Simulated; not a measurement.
Sn2Pt, 3 atoms in the cell. It takes space group Fm-3m (No. 225, cubic). The conventional cell has a = 6.425 Å, b = 6.425 Å, c = 6.425 Å, α = 90.00°, β = 90.00°, γ = 90.00°. Pt (site symmetry m-3m) is surrounded by 8 Sn at 2.78 Å. Sn (site symmetry -43m) is surrounded by 4 Pt at 2.78 Å. 

* Program: an electronic-structure code
* Task: phonons
* Functional: PBEsol
* Potentials or basis: built-in PAW
* Cutoff: 420 eV (not typed: the program's choice for these potentials)
* k mesh: 6 × 6 × 6
* Occupations: fermi-dirac, width 0.05 eV
* Spin: no spin polarisation

Potentials or basis: built-in PAW.

Run with:

```console
$ dft run input.yaml --threads 2 --pin off --max-ram 5632MiB --backend cpu --events-out ev --progress --plain --runs-dir out
```

Hardware: 2 threads of Arm Neoverse V2 (shared host).

**Question.** Estimate the wall time of this run.

**Answer.** It took 8.9 s on 2 threads of Arm Neoverse V2, with other jobs on the host, peak memory 0.52 GiB. Counts: scf iterations 9, plane waves 1291, k points 30, bands 28.
